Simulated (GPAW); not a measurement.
The system is Ir.

```
Ir
1.0
     0.00000    1.91560    1.91560
     1.91560    0.00000    1.91560
     1.91560    1.91560    0.00000
Ir
1
Direct
  0.00000 0.00000 0.00000
```

```yaml
Program: GPAW 26.7.0
Task: relaxation of cell and atoms
Functional: RPBE
Potentials_or_basis: the program's PAW data sets (release 1.2.1) made for this functional
Cutoff: 600 eV
Basis: pw
k_mesh: 12 × 12 × 12
Occupations: fermi-dirac, width 0.05 eV
Spin: no spin polarisation
```

At the start: pressure 14.7 GPa; volume 14.06 Å³/atom.

Q: Where does the relaxation end?

A: Over 12 steps the energy falls by 25.7 meV/atom and the volume is 14.63 Å³/atom (+4.1 %); space group Fm-3m (No. 225, to 0.05 Å).

The path:
| step | energy change (eV) | largest force (eV/Å) | pressure (GPa) | volume (Å³) |
| --- | --- | --- | --- | --- |
| 1 | 0.0000 | 0.0000 | 14.75 | 14.06 |
| 2 | -0.0256 | 0.0000 | 0.36 | 14.62 |
| 3 | -0.0040 | 0.0000 | -11.70 | 15.21 |
| 4 | -0.0123 | 0.0000 | -9.38 | 15.08 |
| 5 | -0.0222 | 0.0000 | -4.96 | 14.86 |
| 6 | -0.0255 | 0.0000 | 0.99 | 14.59 |
| 7 | -0.0255 | 0.0000 | 0.93 | 14.59 |
| 8 | -0.0255 | 0.0000 | 0.82 | 14.60 |
| 9 | -0.0256 | 0.0000 | 0.66 | 14.60 |
| 10 | -0.0256 | 0.0000 | 0.47 | 14.61 |
| 11 | -0.0256 | 0.0000 | 0.25 | 14.62 |
| 12 | -0.0257 | 0.0000 | 0.01 | 14.63 |

Final structure:
```xyz
1
Lattice="0.0000 1.9412 1.9412 1.9412 0.0000 1.9412 1.9412 1.9412 0.0000" Properties=species:S:1:pos:R:3 pbc="T T T"
Ir    0.0000    0.0000    0.0000
```

Caveat: the real-space grid changes only in steps as the cell moves.

Cost: the RPBE cell relaxation behind this took 84 s of wall time on one thread of Intel Xeon Platinum 8488C (Sapphire Rapids). The host was shared with other jobs.
